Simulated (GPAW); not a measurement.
# Cu in GPAW: further runs

The runs below take Cu through relaxation of the atoms, with PBE.

Program: GPAW 26.7.0. These are calculated values, not measurements. Logs are shortened: lines on timing, memory, paths and dates and some standing lists are left out, and cuts for length are marked. The log counts tension as positive stress, the text compression.

### Step 1. The cell of the first run

The cell holds a slab with vacuum, 2 atoms: a = 2.531 Å, b = 2.531 Å, c = 17.065 Å, α = 90.00°, β = 90.00°, γ = 120.00°.

The slab is cut from a database's or a generator's crystal, which needn't be the stable form of the element.

### Step 2. Relaxation of the atoms, PBE (the (0 0 1) slab of Cu, cut from the database cell, not relaxed)

Input file run.py:

```python
import numpy as np
from ase import Atoms
from ase.io import write
from ase.optimize import BFGS
from gpaw import GPAW, PW

atoms = Atoms(['Cu', 'Cu'],
              cell=[[2.5307640267, 0, 0.0],
                    [-1.2653820133, 2.1917059381, 0.0],
                    [0.0, 0.0, 17.065454]],
              scaled_positions=[[0.0, 0.0, 0.4394843524],
                                [0.33333333, 0.66666666, 0.5605156341]],
              pbc=True)
atoms.pbc = (True, True, False)

calc = GPAW(mode=PW(450),
            xc='PBE',
            kpts={'size': (12, 12, 1), 'gamma': True},
            occupations={'name': 'fermi-dirac', 'width': 0.05},
            nbands=23,
            convergence={'density': 1e-05, 'energy': 1e-05},
            maxiter=150,
            poissonsolver={'dipolelayer': 'xy'},
            txt='gpaw.txt')
atoms.calc = calc
opt = BFGS(atoms, trajectory='relax.traj', logfile='-')
done = opt.run(fmax=0.02, steps=60)
calc.write('gs.gpw')
write('result.traj', atoms)
print('Converged:', done)
print('Cell:', atoms.cell.cellpar().round(4))
print('Volume:', round(atoms.get_volume(), 4))
print(atoms.get_scaled_positions().round(5))

v = calc.get_electrostatic_potential().mean(axis=(0, 1))
z = np.arange(len(v)) * atoms.cell[2, 2] / len(v)
ef = calc.get_fermi_level()
np.savetxt('planar.dat', np.c_[z, v], fmt='%.4f')
below, above = np.interp([1.5, atoms.cell[2, 2] - 1.5], z, v) - ef
print(f'Work functions: bottom {below:.4f} eV, top {above:.4f} eV')
print('Dipole moment:', *calc.get_dipole_moment().round(5), 'e A')
```

Potentials or basis: GPAW PAW data sets (gpaw-data 1.2.1), pw.

The run is started by

```bash
> OMP_NUM_THREADS=1 python run.py
```

gpaw.txt:

```text
__  _  _
 | _ |_)|_||  |
 |__||  | ||/\| - 26.7.0

Input parameters:
  mode=PW(ecut=450.00000000000006),
  convergence={'density': 1e-05, 'energy': 1e-05},
  kpts=MonkhorstPack(size=(12, 12, 1), gamma=True),
  maxiter=150,
  nbands=23,
  occupations=Occupations(name='fermi-dirac', width=0.05),
  poissonsolver=PoissonSolver(dipolelayer='xy'),
  xc=XC(name='PBE')

Diagonalizing LCAO Hamiltonian
Converting LCAO to pw mode

        Cu

       Cu

Atoms  # Å, Bohr magnetons
|   | symbol |        x |        y |        z |    initial magnetic moments |
|---|--------|----------|----------|----------|-----------------------------|
| 0 |     Cu | 0.000000 | 0.000000 | 7.500000 | ( 0.0000,  0.0000,  0.0000) |
| 1 |     Cu | 0.000000 | 1.461137 | 9.565454 | ( 0.0000,  0.0000,  0.0000) |

Unit cell  # Å
| periodic |         x |        y |         z |   lengths |     angles |
|----------|-----------|----------|-----------|-----------|------------|
|      yes |  2.530764 | 0.000000 |  0.000000 |  2.530764 |  90.000000 |
|      yes | -1.265382 | 2.191706 |  0.000000 |  2.530764 |  90.000000 |
|       no |  0.000000 | 0.000000 | 17.065454 | 17.065454 | 120.000000 |

Number of symmetries: 6
Symmetry operations  # r_c * U_cc + t_c -> r_c
|   | kind |            matrix            |
|---|------|------------------------------|
| 0 |  σ   |  1, 1, 0,  0,-1, 0,  0, 0, 1 |
| 1 |  E   |  1, 0, 0,  0, 1, 0,  0, 0, 1 |
| 2 |  C3  |  0, 1, 0, -1,-1, 0,  0, 0, 1 |
| 3 |  σ   |  0,-1, 0, -1, 0, 0,  0, 0, 1 |
| 4 |  σ   | -1, 0, 0,  1, 1, 0,  0, 0, 1 |
| 5 |  C3  | -1,-1, 0,  1, 0, 0,  0, 0, 1 |

BZ-sampling:
  Number of BZ points: 144
  Number of IBZ points: 19

  Monkhorst-Pack size: [12, 12, 1]
  Monkhorst-Pack shift: [0.041666666666666664, 0.041666666666666664, 0.0]

K-points  # in reciprocal-cell coordinates
|     |                                coordinates |     weight |
|-----|--------------------------------------------|------------|
|   0 | ( -0.00000000,  -0.00000000,   0.00000000) | 0.00694444 |
|   1 | (  0.08333333,  -0.00000000,   0.00000000) | 0.04166667 |
|   2 | (  0.16666667,  -0.08333333,   0.00000000) | 0.04166667 |
|   3 | (  0.16666667,  -0.00000000,   0.00000000) | 0.04166667 |
|   4 | (  0.25000000,  -0.08333333,   0.00000000) | 0.08333333 |
|   5 | (  0.25000000,  -0.00000000,   0.00000000) | 0.04166667 |
|   6 | (  0.33333333,  -0.16666667,   0.00000000) | 0.04166667 |
|   7 | (  0.33333333,  -0.08333333,   0.00000000) | 0.08333333 |
|   8 | (  0.33333333,  -0.00000000,   0.00000000) | 0.04166667 |
|   9 | (  0.33333333,   0.33333333,   0.00000000) | 0.01388889 |
| ... |                                            |            |
|  18 | (  0.50000000,   0.50000000,   0.00000000) | 0.02083333 |

Plane wave coefficients: 2129
Cutoff: 450.00000000000006 eV

Spin-components: 1 (collinear spins)
Bands:           23
Projectors:      12
Spin-degeneracy: 2
Datatype:        complex128

Parallelization:
  kpt:    1
  domain: 1
  band:   1

Density:
  Valence electrons: 22.0
  Components: 1
  Grid points: [14 14 84]
  Charge: 0.0  # |e|

Potential:
  Grid points: [14 14 84]

species:
  Cu:
    name:    Copper
    Z:       29.0
    valence: 11
    core:    18
    charge:  0.0  # [|e|]
    compensation charges:
      type: gauss
      rc: 0.33  # [Å]
      lmax: 2
    cutoffs:
      filter: 2.06  # [Å]
      core: 2.43  # [Å]
    projectors
    | kind |    occ | energy [eV] | rcut [Å] |
    |------|--------|-------------|----------|
    |   4s |  1.000 |      -4.609 |    1.164 |
    |   4p |  0.000 |      -0.698 |    1.164 |
    |   3d | 10.000 |      -5.039 |    1.058 |
    |    s |        |      22.603 |    1.164 |
    |    p |        |      26.513 |    1.164 |
    |    d |        |      22.172 |    1.058 |

    Using partial waves for Cu as LCAO basis

Reference energy: -90042.903682  # eV

eigensolver:
  PPCG
  Converge bands: occupied
  niter=2

density mixing:
  MSR1-Mixer
  Pratt-step length: 0.05
  Maximum mixing coefficient: 0.75
  Old densities: 10
  SVD Regularization: 0.005
  Good broyden scale: 1.0
  Trust region scale: 1.0
  Backstep threshold: 4.0
  History deletion threshold: 6.0
  Fourier metric: weight=20.0, sigma=0.015

occupation numbers:
  Fermi-Dirac:
    width: 0.0500  # eV

<gpaw.new.pw.poisson.DipoleLayerPWPoissonSolver object>
xc functional:
  name: PBE with 2 nearest neighbor stencil

convergence criteria:
- Maximum integral of absolute [dens]ity change: 1e-05 electrons / valence electron
- Maximum [total energy] change in last 3 cyles: 1e-05 eV / valence electron
- Maximum integral of absolute [eigenst]ate change: 4e-08 eV^2 / valence electron
maximum number of iterations: 150

SCF iterations
|iter     | |      energy | eigst |  dens |
|---------|-|-------------|-------|-------|
|iter:   1| |   -7.939437 | +0.02 |       |
|iter:   2| |   -7.254878 | -2.11 | -0.90 |
|iter:   3| |   -6.398170 | -1.48 | -1.03 |
|iter:   4| |   -6.370614 | -2.88 | -1.65 |
|iter:   5| |   -6.359598 | -3.90 | -1.92 |
|iter:   6| |   -6.357376 | -4.14 | -2.32 |
|iter:   7| |   -6.357664 | -4.60 | -3.21 |
|iter:   8| |   -6.357289 | -5.00 | -2.94 |
|iter:   9| |   -6.357290 | -6.80 | -3.74 |
|iter:  10| |   -6.357290c| -7.24 | -3.99 |
|iter:  11| |   -6.357290c| -8.00c| -4.43 |
|iter:  12| |   -6.357290c| -8.42c| -4.80 |
|iter:  13| |   -6.357290c| -7.81c| -4.97 |
|iter:  14| |   -6.357290c| -8.94c| -6.08c|

Converged in 14 steps
Energy contributions relative to reference atoms: (reference = -90042.903682)

Energy contributions:
  Kinetic:         -24.445628
  Coulomb:          18.772396
  Zero:              0.258658
  External:          0.000000
  Xc:               -0.939602
  Entropy:          -0.006227
  Spinorbit:         0.000000
  ----------------------------
  Free energy:      -6.360404
  Extrapolated:     -6.357290

dipole moment: (-4.663168, -3.658730, -0.000006)  # |e|*Ang

Fermi level: -1.492
Eigenvalues  # (at kpt = [-0.000, -0.000, 0.000])
| band index |      eig [eV] | occ [0-2] |
|------------|---------------|-----------|
|          0 |        -9.714 |     2.000 |
|        ... |               |           |
|          4 |        -4.388 |     2.000 |
|          5 |        -4.307 |     2.000 |
|          6 |        -4.307 |     2.000 |
|          7 |        -3.586 |     2.000 |
|          8 |        -3.542 |     2.000 |
|          9 |        -3.542 |     2.000 |
[... 8 lines left out ...]
|         18 |         8.287 |     0.000 |
|         19 |        12.398 |     0.000 |
|        ... |               |           |
|         22 |        18.330 |     0.000 |

No gap
No difference between direct/indirect transitions
vacuum-level: 3.290  # V
Workfunctions: 4.782, 4.782 eV (top, bottom)

Forces  # eV/Ang
|        x |       y |        z |
|----------|---------|----------|
|  0.00000 | 0.00000 | -0.34037 |  # Cu   0
| -0.00000 | 0.00000 |  0.34039 |  # Cu   1

        Cu

       Cu

Atoms  # Å, Bohr magnetons
|   | symbol |        x |        y |        z |    initial magnetic moments |
|---|--------|----------|----------|----------|-----------------------------|
| 0 |     Cu | 0.000000 | 0.000000 | 7.495138 | ( 0.0000,  0.0000,  0.0000) |
| 1 |     Cu | 0.000000 | 1.461137 | 9.570316 | ( 0.0000,  0.0000,  0.0000) |

Unit cell  # Å
| periodic |         x |        y |         z |   lengths |     angles |
|----------|-----------|----------|-----------|-----------|------------|
|      yes |  2.530764 | 0.000000 |  0.000000 |  2.530764 |  90.000000 |
|      yes | -1.265382 | 2.191706 |  0.000000 |  2.530764 |  90.000000 |
|       no |  0.000000 | 0.000000 | 17.065454 | 17.065454 | 120.000000 |

convergence criteria:
- Maximum integral of absolute [dens]ity change: 1e-05 electrons / valence electron
- Maximum [total energy] change in last 3 cyles: 1e-05 eV / valence electron
- Maximum integral of absolute [eigenst]ate change: 4e-08 eV^2 / valence electron
maximum number of iterations: 150

SCF iterations
|iter     | |      energy | eigst |  dens |
|---------|-|-------------|-------|-------|
|iter:   1| |   -6.362932 | -3.48 |       |
|iter:   2| |   -6.362172 | -4.91 | -2.57 |
|iter:   3| |   -6.360928 | -4.16 | -2.68 |
|iter:   4| |   -6.360610 | -4.73 | -3.14 |
|iter:   5| |   -6.360552 | -6.41 | -3.61 |
|iter:   6| |   -6.360523c| -6.01 | -3.76 |
|iter:   7| |   -6.360522c| -7.86c| -4.09 |
|iter:   8| |   -6.360523c| -7.49c| -4.33 |
|iter:   9| |   -6.360522c| -7.61c| -4.27 |
|iter:  10| |   -6.360522c| -9.26c| -5.24c|
[... 156 lines left out ...]
Unit cell  # Å
| periodic |         x |        y |         z |   lengths |     angles |
|----------|-----------|----------|-----------|-----------|------------|
|      yes |  2.530764 | 0.000000 |  0.000000 |  2.530764 |  90.000000 |
|      yes | -1.265382 | 2.191706 |  0.000000 |  2.530764 |  90.000000 |
|       no |  0.000000 | 0.000000 | 17.065454 | 17.065454 | 120.000000 |

convergence criteria:
- Maximum integral of absolute [dens]ity change: 1e-05 electrons / valence electron
- Maximum [total energy] change in last 3 cyles: 1e-05 eV / valence electron
- Maximum integral of absolute [eigenst]ate change: 4e-08 eV^2 / valence electron
maximum number of iterations: 150

SCF iterations
|iter     | |      energy | eigst |  dens |
|---------|-|-------------|-------|-------|
|iter:   1| |   -6.374926 | -3.51 |       |
|iter:   2| |   -6.374148 | -4.95 | -2.58 |
|iter:   3| |   -6.372796 | -4.17 | -2.69 |
|iter:   4| |   -6.372433 | -4.73 | -3.16 |
|iter:   5| |   -6.372371 | -6.43 | -3.64 |
|iter:   6| |   -6.372388c| -5.83 | -3.74 |
|iter:   7| |   -6.372341c| -5.92 | -3.41 |
|iter:   8| |   -6.372341c| -8.18c| -4.08 |
|iter:   9| |   -6.372341c| -7.61c| -4.19 |
|iter:  10| |   -6.372341c| -8.87c| -5.26c|

Converged in 10 steps
Energy contributions relative to reference atoms: (reference = -90042.903682)

Energy contributions:
  Kinetic:         -25.480872
  Coulomb:          19.555387
  Zero:              0.254485
  External:          0.000000
  Xc:               -0.698722
  Entropy:          -0.005238
  Spinorbit:         0.000000
  ----------------------------
  Free energy:      -6.374960
  Extrapolated:     -6.372341

dipole moment: (-4.662144, -3.654656, 0.000020)  # |e|*Ang

Fermi level: -1.556
Eigenvalues  # (at kpt = [-0.000, -0.000, 0.000])
| band index |      eig [eV] | occ [0-2] |
|------------|---------------|-----------|
|          0 |        -9.508 |     2.000 |
|        ... |               |           |
|          4 |        -4.279 |     2.000 |
|          5 |        -4.207 |     2.000 |
|          6 |        -4.207 |     2.000 |
|          7 |        -3.543 |     2.000 |
|          8 |        -3.431 |     2.000 |
|          9 |        -3.431 |     2.000 |
[... 8 lines left out ...]
|         18 |         8.148 |     0.000 |
|         19 |        12.241 |     0.000 |
|        ... |               |           |
|         22 |        18.371 |     0.000 |

No gap
No difference between direct/indirect transitions
vacuum-level: 3.278  # V
Workfunctions: 4.834, 4.834 eV (top, bottom)

Forces  # eV/Ang
|        x |        y |        z |
|----------|----------|----------|
|  0.00000 | -0.00000 | -0.00502 |  # Cu   0
| -0.00000 |  0.00000 |  0.00513 |  # Cu   1

# Writing to gs.gpw (mode='')
```

Run time: 54 s. Hardware: 1 thread of Arm Neoverse V2, shared host; peak memory 0.16 GiB.

Results:

- Free energy: -6.3750 eV
- Energy gained by relaxing: 7.5 meV/atom
- Ionic steps: 4
- Largest force after relaxing: 0.005 eV/Å
- Band gap on the k mesh: none (metal or under the smearing width)
- Dipole across the slab: 0.00 e·Å
- Work function of the upper face: 4.83 eV
- Work function of the lower face: 4.83 eV

Forces on the atoms (eV/Å):
```
Cu   0.000  0.000 -0.005
Cu   0.000  0.000  0.005
```

The path:
```
step  energy change (eV)  largest force (eV/Å)
   1              0.0000                0.3404
   2             -0.0032                0.2987
   3             -0.0148                0.0359
   4             -0.0151                0.0051
```

Final structure:
```
Cu
1.0
     2.53076    0.00000    0.00000
    -1.26538    2.19171    0.00000
     0.00000    0.00000   17.06545
Cu
2
Direct
  0.00000 0.00000 0.43688
  0.33333 0.66667 0.56312
```

Levels at points of the mesh, in eV from the Fermi level:
```tsv
k point	band 7	band 8	band 9	band 10	band 11	band 12	band 13	band 14	band 15	band 16
(0.00, 0.00, 0.00)	-2.65	-1.99	-1.87	-1.87	-1.57	-1.57	0.03	4.38	4.60	6.09
(0.50, 0.50, 0.00)	-1.78	-1.67	-1.35	-1.31	0.56	1.65	5.18	5.77	8.31	9.93
```

Caveat: the cutoff is short for stress and forces, so pressures can be off by a GPa or more; the real-space grid changes only in steps as the cell moves.

### Step 3. Relaxation of the atoms, PBE (the (0 0 1) slab of Cu, cut from the database cell, not relaxed)

run.py, as its differences from that of step 2:

```diff
@@ -6,8 +6,9 @@
 
-atoms = Atoms(['Cu', 'Cu'],
+atoms = Atoms(['Cu', 'Cu', 'Cu'],
               cell=[[2.5307640267, 0, 0.0],
                     [-1.2653820133, 2.1917059381, 0.0],
-                    [0.0, 0.0, 17.065454]],
-              scaled_positions=[[0.0, 0.0, 0.4394843524],
-                                [0.33333333, 0.66666666, 0.5605156341]],
+                    [0.0, 0.0, 19.130908]],
+              scaled_positions=[[0.0, 0.0, 0.392035757],
+                                [0.33333333, 0.66666666, 0.499999988],
+                                [0.0, 0.0, 0.6079642189]],
               pbc=True)
@@ -19,3 +20,3 @@
             occupations={'name': 'fermi-dirac', 'width': 0.05},
-            nbands=23,
+            nbands=33,
             convergence={'density': 1e-05, 'energy': 1e-05},
```

Potentials or basis: GPAW PAW data sets (gpaw-data 1.2.1), pw.

The run is started by

```bash
> OMP_NUM_THREADS=1 python run.py
```

It took 71 s on 1 thread of Arm Neoverse V2, shared host; peak memory 0.18 GiB.

It converged, with:

| Item | Value |
| --- | --- |
| Free energy | -9.9440 eV |
| Energy gained by relaxing | 4.7 meV/atom |
| Ionic steps | 3 |
| Largest force after relaxing | 0.016 eV/Å |
| Band gap on the k mesh | none (metal or under the smearing width) |
| Dipole across the slab | 0.00 e·Å |
| Work function of the upper face | 4.86 eV |
| Work function of the lower face | 4.86 eV |

Forces in eV/Å, atoms in the order of the input:
```
Cu   0.000  0.000 -0.016
Cu   0.000  0.000  0.000
Cu   0.000  0.000  0.016
```

Step by step:
```tsv
step	energy change (eV)	largest force (eV/Å)
1	0.0000	0.2159
2	-0.0013	0.2041
3	-0.0142	0.0159
```

Final structure:
```
Cu
1.0
     2.53076    0.00000    0.00000
    -1.26538    2.19171    0.00000
     0.00000    0.00000   19.13091
Cu
3
Direct
  0.00000 0.00000 0.38908
  0.33333 0.66667 0.50000
  0.00000 0.00000 0.61092
```

Levels at points of the mesh, in eV from the Fermi level:
```tsv
k point	band 14	band 15	band 16	band 17	band 18	band 19	band 20	band 21
(0.00, 0.00, 0.00)	-1.72	-1.72	-1.63	-1.63	-1.55	-0.18	4.21	4.84
(0.50, 0.50, 0.00)	-1.30	-1.30	0.19	1.03	1.64	4.94	5.74	6.63
```

Caveat: the cutoff is short for stress and forces, so pressures can be off by a GPa or more; the real-space grid changes only in steps as the cell moves.

### Step 4. Relaxation of the atoms, PBE (the (0 0 1) slab of Cu, cut from the database cell, not relaxed)

run.py, as its differences from that of step 3:

```diff
@@ -6,9 +6,10 @@
 
-atoms = Atoms(['Cu', 'Cu', 'Cu'],
+atoms = Atoms(['Cu', 'Cu', 'Cu', 'Cu'],
               cell=[[2.5307640267, 0, 0.0],
                     [-1.2653820133, 2.1917059381, 0.0],
-                    [0.0, 0.0, 19.130908]],
-              scaled_positions=[[0.0, 0.0, 0.392035757],
-                                [0.33333333, 0.66666666, 0.499999988],
-                                [0.0, 0.0, 0.6079642189]],
+                    [0.0, 0.0, 21.196361]],
+              scaled_positions=[[0.0, 0.0, 0.3538343209],
+                                [0.33333333, 0.66666666, 0.4512781118],
+                                [0.0, 0.0, 0.5487219028],
+                                [0.66666667, 0.33333334, 0.6461656937]],
               pbc=True)
@@ -20,3 +21,3 @@
             occupations={'name': 'fermi-dirac', 'width': 0.05},
-            nbands=33,
+            nbands=42,
             convergence={'density': 1e-05, 'energy': 1e-05},
```

The run is started by

```bash
> OMP_NUM_THREADS=1 python run.py
```

It took 5 min on 1 thread of Arm Neoverse V2, shared host; peak memory 0.2 GiB.

The run converged. Its results:

```
Free energy                     : -13.5946 eV
Energy gained by relaxing       : 3.3 meV/atom
Ionic steps                     : 7
Largest force after relaxing    : 0.011 eV/Å
Band gap on the k mesh          : none (metal or under the smearing width)
Dipole across the slab          : 0.00 e·Å
Work function of the upper face : 4.79 eV
Work function of the lower face : 4.79 eV
```

Forces on the atoms (eV/Å):
```
Cu   0.000  0.000  0.008
Cu   0.000  0.000 -0.007
Cu   0.000  0.000 -0.011
Cu   0.000  0.000  0.008
```

Step by step:
| step | energy change (eV) | largest force (eV/Å) |
| --- | --- | --- |
| 1 | 0.0000 | 0.2167 |
| 2 | -0.0011 | 0.2028 |
| 3 | -0.0103 | 0.1665 |
| 4 | -0.0111 | 0.1563 |
| 5 | -0.0131 | 0.0652 |
| 6 | -0.0134 | 0.0245 |
| 7 | -0.0134 | 0.0115 |

Final structure:
```
CELL_PARAMETERS angstrom
2.53076 0.00000 0.00000
-1.26538 2.19171 0.00000
0.00000 0.00000 21.19636
ATOMIC_POSITIONS crystal
Cu 0.00000 0.00000 0.35042
Cu 0.33333 0.66667 0.45041
Cu 0.00000 0.00000 0.54987
Cu 0.66667 0.33333 0.64925
```

Levels at points of the mesh, in eV from the Fermi level:
```
           k point  band 18  band 19  band 20  band 21  band 22  band 23  band 24  band 25  band 26  band 27
(0.00, 0.00, 0.00)    -1.97    -1.97    -1.72    -1.72    -1.63    -1.63    -1.29    -0.36     4.23     4.39
(0.50, 0.50, 0.00)    -1.49    -1.36    -1.36    -0.06     0.63     1.35     1.63     4.74     5.18     6.27
```

Caveat: the cutoff is short for stress and forces, so pressures can be off by a GPa or more; the real-space grid changes only in steps as the cell moves.

[end of part 1 of 2]
